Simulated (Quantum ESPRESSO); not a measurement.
# HgS: equation of state with PBE

HgS:

```
CELL_PARAMETERS angstrom
0.00000 2.92585 2.92585
2.92585 0.00000 2.92585
2.92585 2.92585 0.00000
ATOMIC_POSITIONS crystal
Hg 0.00000 0.00000 0.00000
S 0.75000 0.75000 0.75000
```

Measurements of this composition are mostly on another form, of space group No. 152.

```yaml
Program: Quantum ESPRESSO 7.5
Task: equation of state
Functional: PBE
Potentials_or_basis: SG15 PBE 1.2
Cutoff: 898 eV
Density_cutoff: 3592 eV
k_mesh: 8 × 8 × 8
Occupations: fermi-dirac, width 0.05 eV
Spin: no spin polarisation
```

```
Equilibrium volume : 26.90 Å³/atom (rough: see the caveat)
Bulk modulus       : 50 GPa (rough)
```

Energy against volume, from the lowest point:
| volume (Å³/atom) | energy (meV/atom) |
| --- | --- |
| 23.544 | 85.01 |
| 24.045 | 58.82 |
| 24.546 | 38.15 |
| 25.047 | 22.43 |
| 25.548 | 11.14 |
| 26.049 | 3.80 |
| 26.550 | 0.00 |

All runs of the series together: 4.9 min on 1 thread of Arm Neoverse V1 (shared host).

Caveat: the minimum lies near or beyond the end of the volumes run. The run has no spin-orbit coupling, so splittings on Hg are missing.
